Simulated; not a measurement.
**Calculated 14N nuclear quadrupole resonance for H8N2O**

Cell: a Materials Project structure (computed, not necessarily an observed phase), atoms as given.

Space group Pc (No. 7); a = 4.4288, b = 9.0558, c = 10.7323 Å, β = 110.72°.

```csv
site,Wyckoff,site symmetry,x,y,z
H1,2a,1,0.0377,0.0578,0.5398
H2,2a,1,0.1457,0.1692,0.7401
H3,2a,1,0.0919,0.9118,0.6251
H4,2a,1,0.1365,0.8657,0.3908
H5,2a,1,0.8064,0.1366,0.7593
H6,2a,1,0.6266,0.8028,0.6291
H7,2a,1,0.4890,0.0636,0.4630
H8,2a,1,0.5733,0.9104,0.8267
H9,2a,1,0.5566,0.7712,0.9210
H10,2a,1,0.4839,0.6143,0.0269
H11,2a,1,0.3983,0.4358,0.6550
H12,2a,1,0.5055,0.3795,0.8617
H13,2a,1,0.8384,0.3248,0.0871
H14,2a,1,0.8987,0.7076,0.7458
H15,2a,1,0.1118,0.5672,0.0070
H16,2a,1,0.8413,0.3486,0.8469
N33,2a,1,0.6338,0.8780,0.9240
N34,2a,1,0.3093,0.3764,0.5684
N37,2a,1,0.0224,0.8096,0.3034
N38,2a,1,0.8524,0.2428,0.1552
O41,2a,1,0.2135,0.9925,0.5988
O42,2a,1,0.7174,0.4237,0.8802
```

One atom of each set is listed.

Level of theory: DFT, PBE, plane waves and PAW, scalar-relativistic, 420 eV cutoff, Γ-centred 6×3×3 k-points, Fermi–Dirac smearing 0.02 eV.

14N: I = 1, Q = 20.44 mb (year-2017 value). Static lattice, zero field.

**Question.** At which frequencies do the 14N NQR lines lie?

**Answer.** For I = 1 the lines are ν± = (3/4)|C_Q|(1 ± η/3) and ν₀ = |C_Q|η/2.

| site | atoms | V_zz (10²¹ V/m²) | C_Q (MHz) | η | line frequencies (MHz) |
| --- | --- | --- | --- | --- | --- |
| N33 | 2 | -7.40 | -3.66 | 0.05 | 0.0977, 2.70, 2.79 |
| N34 | 2 | -7.98 | -3.94 | 0.09 | 0.177, 2.87, 3.05 |
| N37 | 2 | -6.83 | -3.38 | 0.10 | 0.177, 2.45, 2.62 |
| N38 | 2 | -7.36 | -3.64 | 0.08 | 0.143, 2.66, 2.80 |

At N33, N34, N37 and N38 V_zz stands upright on the plane through its three neighbours (within 3°) in each case.

The run took 85 s of wall time (85 s of CPU time) and 0.97 GiB at its peak, on 1 thread of Intel Xeon Platinum 8259CL CPU @ 2.50GHz (Skylake/Cascade Lake) (x86_64; 4 cores open to the job, memory cap 2.5 GiB, no GPU), a shared host with a load of 0.2 a core.
